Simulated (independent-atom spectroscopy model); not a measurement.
**Photoelectron survey of Rb₂SiF₆**

Material: Rb₂SiF₆, density 3.567 g/cm³ (from a DFT-relaxed cell). Simulated without chemical shifts from Dirac-Slater cross sections, dipole angular factors and TPP-2M paths; analyser transmission is flat. The TPP-2M gap parameter is set to 0, which shortens the paths if the solid is an insulator. Listed are full shells bound by more than 14 eV, with kinetic energy above 150 eV and area above 1 % of the strongest (a doublet is listed only if both partners pass the cuts on binding and kinetic energy, and then whole if its stronger partner passes 1 %); Auger lines and the 2s levels of N, O and F are left out, and shallow levels are bands in real solids.

Input settings:

```yaml
task: "xps"
elements: ["Rb", "Si", "F"]
counts: [2, 1, 6]
density: 3.567   # g/cm^3
photon_energy: 1486.7   # eV
source_analyser_angle: 45   # deg
valence_electrons: 48
tpp_gap_parameter: 0.0   # eV
```

Conditions: photon energy 1486.7 eV, 45° between source and analyser.

```tsv
binding energy (eV)	assignment	relative intensity
15.3	Rb 4p3/2	5.2
16.3	Rb 4p1/2	2.7
30.5	Rb 4s	3.0
99.2	Si 2p3/2	3.6
99.8	Si 2p1/2	1.8
112.0	Rb 3d5/2	32.4
113.0	Rb 3d3/2	22.2
149.7	Si 2s	5.3
239.1	Rb 3p3/2	45.2
248.7	Rb 3p1/2	23.3
326.7	Rb 3s	17.9
685.4	F 1s	100.0
```
